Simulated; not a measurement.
**YZn: convergence with xc grid**

Input of the first run (xc grid 1); the others differ in this setting and in those tied to it:

File input.yaml:

```yaml
crystal:
  lattice:
    - [3.56, 0.0, 0.0]
    - [0.0, 3.56, 0.0]
    - [0.0, 0.0, 3.56]
  atoms:
    - { symbol: "Y", position: [0.0, 0.0, 0.0] }
    - { symbol: Zn, position: [0.5, 0.5, 0.5] }
kpoints:
  mp_grid: { grid: [8, 8, 8] }
scf:
  occupations: { method: fermi_dirac, width: 0.05 }
hamiltonian:
  xc: lda
  pseudopotentials: { kind: all_electron, lapw: { basis_error: 0.001 } }
output:
  forces: true
  stress: true
  eigenvalues: true
basis:
  xc_grid: 1
```

Potentials or basis: all-electron LAPW, scalar-relativistic.

Command:

```sh
$ dft run input.yaml --threads 1 --pin off --max-ram 3072MiB --backend cpu --events-out ev --progress --plain --runs-dir out
```

Hardware: 1 thread of Arm Neoverse V2 (shared host).

```tsv
xc grid	energy less the tightest run, at zero smearing (meV/atom)	SCF cycles	CPU time (s)	peak memory (GiB)
1	0.00	10	7.4	0.29
2	0.00	10	7.5	0.29
3	0.00	10	7.5	0.29
4	0.00	10	7.8	0.29
```

Against the tightest run, the energy stays within 1 meV/atom from 1 on. The tightest run that finished is the yardstick and may itself not be fully converged.
